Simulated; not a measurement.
# H5NF2: field gradients at two levels of theory

Cell: a computed structure from the Materials Project (it need not be an observed phase), taken as it stands.

```cif
data_H5NF2
_symmetry_space_group_name_H-M 'Pmna'
_symmetry_Int_Tables_number 53
_cell_length_a 8.2985
_cell_length_b 3.5513
_cell_length_c 8.1328
_cell_angle_alpha 90.000
_cell_angle_beta 90.000
_cell_angle_gamma 90.000
loop_
_atom_site_label
_atom_site_type_symbol
_atom_site_symmetry_multiplicity
_atom_site_Wyckoff_symbol
_atom_site_fract_x
_atom_site_fract_y
_atom_site_fract_z
H1 H 8 i 0.3417 0.3758 0.7946
H9 H 8 i 0.2066 0.7110 0.8436
H13 H 2 a 0.0000 0.0000 0.0000
H15 H 2 b 0.5000 0.0000 0.0000
N N 4 g 0.7500 0.5432 0.7500
F25 F 4 e 0.3627 0.0000 0.5000
F29 F 4 h 0.0000 0.0923 0.6343
```

One atom of each set is listed.

First run. Method: Kohn–Sham DFT, PBE, plane waves and PAW, scalar-relativistic, 420 eV cutoff, Γ-centred 3×6×3 k-points, Fermi–Dirac smearing 0.02 eV.

```tsv
site	V_zz (10²¹ V/m²)	η
H1	2.80	0.01
H9	2.79	0.00
H13	0.96	0.11
H15	0.96	0.03
N	0.082	0.04
F25	9.44	0.52
F29	10.02	0.19
```

Second run. The same atoms and settings, except that the functional is r2SCAN and the cutoff is 500 eV.

(1) Given the first result, estimate the second.

Answers

(1) 

```tsv
site	V_zz	η	change of V_zz
H1	2.73	0.01	-0.07
H9	2.71	0.00	-0.08
H13	0.79	0.13	-0.17
H15	0.78	0.03	-0.18
N	0.090	0.02	+0.01
F25	9.72	0.45	+0.28
F29	10.20	0.16	+0.18
```

The largest change of V_zz is on F25, from 9.44 to 9.72. In per cent, |V_zz| changes by -18 to -3 on H, +2 to +3 on F (all sites that start above 0.5).

The lattice is static: at room temperature ammonium may turn and average the couplings of its hydrogen.
For the first run: The largest force is 0.3 eV/Å, so the atoms aren't at the calculated equilibrium and relaxing them would move these values.

Cost: of two timed runs behind this (inputs of 32 atoms), the shorter needed 21 s of wall time and the longer 44 s, on one thread of Arm Neoverse V2. Launch command: `dft run input.yaml --threads 1 --pin off --max-ram 2560MiB --backend cpu --events-out ev --progress --plain --runs-dir out`. The hosts were shared, and the program was a development build.
